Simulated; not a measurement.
Geometry optimisation: input, command and trajectory.

```yaml
crystal:
  lattice:
    - [4.38118796, 0.0, 0.0]
    - [0.0, 4.38118796, 0.0]
    - [0.0, 0.0, 8.9822438]
  atoms:
    - { symbol: Sr, position: [0.0, 0.5, 0.66746461] }
    - { symbol: Sr, position: [0.5, 0.0, 0.33253539] }
    - { symbol: Sn, position: [0.5, 0.0, 0.94736924] }
    - { symbol: Sn, position: [0.0, 0.5, 0.05263076] }
    - { symbol: P, position: [0.0, 0.5, 0.32605664] }
    - { symbol: P, position: [0.5, 0.0, 0.67394336] }
basis:
  ecutwfc: 420
kpoints:
  mp_grid: { grid: [8, 8, 4] }
hamiltonian:
  xc: pbe
scf:
  occupations: { method: gaussian, width: 0.1 }
output:
  forces: true
  stress: true
  eigenvalues: true
  write_density: true
  write_potential: true
  elf: true
  volumetric_format: npy
relax:
  adjacent_minimum: "off"
  f_tol: 0.005
  max_steps: 80
  cell: { stress_tol: 0.05 }
```

```bash
dft run input.yaml --threads 2 --pin off --max-ram 5120MiB --backend cpu --events-out ev --progress --plain --runs-dir out
```

Method: DFT PBE, scalar-relativistic, plane waves, PAW.

Of 7 frames 6 are shown, positions in Å and forces in eV/Å; the SCF threshold varies from step to step. Steps run on the plane waves of an earlier cell, with a Pulay correction in the pressure. The basis is chosen afresh for the last frame, the zero of the energies, and at times for earlier ones too; energy and pressure step there, also at an unchanged geometry.

```xyz
6
Lattice="4.3812 0.0000 0.0000 0.0000 4.3812 0.0000 0.0000 0.0000 8.9822" Properties=species:S:1:pos:R:3:forces:R:3 pbc="T T T" step=1 free_energy_over_end_meV_per_atom=1.38 pressure_GPa=0.65
Sr    0.0000    2.1906    5.9953    0.0000    0.0000   -0.0332
Sr    2.1906    0.0000    2.9869    0.0000    0.0000    0.0332
Sn    2.1906    0.0000    8.5095    0.0000    0.0000    0.1699
Sn    0.0000    2.1906    0.4727    0.0000    0.0000   -0.1699
P     0.0000    2.1906    2.9287    0.0000    0.0000    0.2340
P     2.1906    0.0000    6.0535    0.0000    0.0000   -0.2340
6
Lattice="4.3989 0.0000 0.0000 0.0000 4.3989 0.0000 0.0000 0.0000 9.0529" Properties=species:S:1:pos:R:3:forces:R:3 pbc="T T T" step=2 free_energy_over_end_meV_per_atom=0.58 pressure_GPa=-0.23
Sr    0.0000    2.1995    6.0390    0.0000    0.0000   -0.0054
Sr    2.1995    0.0000    3.0139    0.0000    0.0000    0.0054
Sn    2.1995    0.0000    8.5574    0.0000    0.0000    0.0572
Sn    0.0000    2.1995    0.4955    0.0000    0.0000   -0.0572
P     0.0000    2.1995    2.9805    0.0000    0.0000   -0.0711
P     2.1995    0.0000    6.0724    0.0000    0.0000    0.0711
6
Lattice="4.3927 0.0000 0.0000 0.0000 4.3927 0.0000 0.0000 0.0000 9.0350" Properties=species:S:1:pos:R:3:forces:R:3 pbc="T T T" step=3 free_energy_over_end_meV_per_atom=0.08 pressure_GPa=-0.04
Sr    0.0000    2.1964    6.0191    0.0000    0.0000   -0.0093
Sr    2.1964    0.0000    3.0160    0.0000    0.0000    0.0093
Sn    2.1964    0.0000    8.5645    0.0000    0.0000   -0.0446
Sn    0.0000    2.1964    0.4705    0.0000    0.0000    0.0446
P     0.0000    2.1964    2.9563    0.0000    0.0000   -0.0243
P     2.1964    0.0000    6.0787    0.0000    0.0000    0.0243
6
Lattice="4.3908 0.0000 0.0000 0.0000 4.3908 0.0000 0.0000 0.0000 9.0378" Properties=species:S:1:pos:R:3:forces:R:3 pbc="T T T" step=4 free_energy_over_end_meV_per_atom=0.04 pressure_GPa=0.01
Sr    0.0000    2.1954    6.0214    0.0000    0.0000   -0.0049
Sr    2.1954    0.0000    3.0164    0.0000    0.0000    0.0049
Sn    2.1954    0.0000    8.5626    0.0000    0.0000   -0.0025
Sn    0.0000    2.1954    0.4752    0.0000    0.0000    0.0025
P     0.0000    2.1954    2.9580    0.0000    0.0000   -0.0032
P     2.1954    0.0000    6.0798    0.0000    0.0000    0.0032
6
Lattice="4.3908 0.0000 0.0000 0.0000 4.3908 0.0000 0.0000 0.0000 9.0378" Properties=species:S:1:pos:R:3:forces:R:3 pbc="T T T" step=5 free_energy_over_end_meV_per_atom=0.00 pressure_GPa=0.01
Sr    0.0000    2.1954    6.0214    0.0000    0.0000   -0.0049
Sr    2.1954    0.0000    3.0164    0.0000    0.0000    0.0049
Sn    2.1954    0.0000    8.5626    0.0000    0.0000   -0.0026
Sn    0.0000    2.1954    0.4752    0.0000    0.0000    0.0026
P     0.0000    2.1954    2.9580    0.0000    0.0000   -0.0033
P     2.1954    0.0000    6.0798    0.0000    0.0000    0.0033
6
Lattice="4.3905 0.0000 0.0000 0.0000 4.3905 0.0000 0.0000 0.0000 9.0421" Properties=species:S:1:pos:R:3:forces:R:3 pbc="T T T" step=7 free_energy_over_end_meV_per_atom=0.00 pressure_GPa=0.00
Sr    0.0000    2.1953    6.0230    0.0000    0.0000   -0.0019
Sr    2.1953    0.0000    3.0191    0.0000    0.0000    0.0019
Sn    2.1953    0.0000    8.5666    0.0000    0.0000   -0.0016
Sn    0.0000    2.1953    0.4754    0.0000    0.0000    0.0016
P     0.0000    2.1953    2.9587    0.0000    0.0000   -0.0023
P     2.1953    0.0000    6.0834    0.0000    0.0000    0.0023
```

Time: 61 s on 2 threads of Arm Neoverse V2, with other jobs on the host, peak memory 0.55 GiB.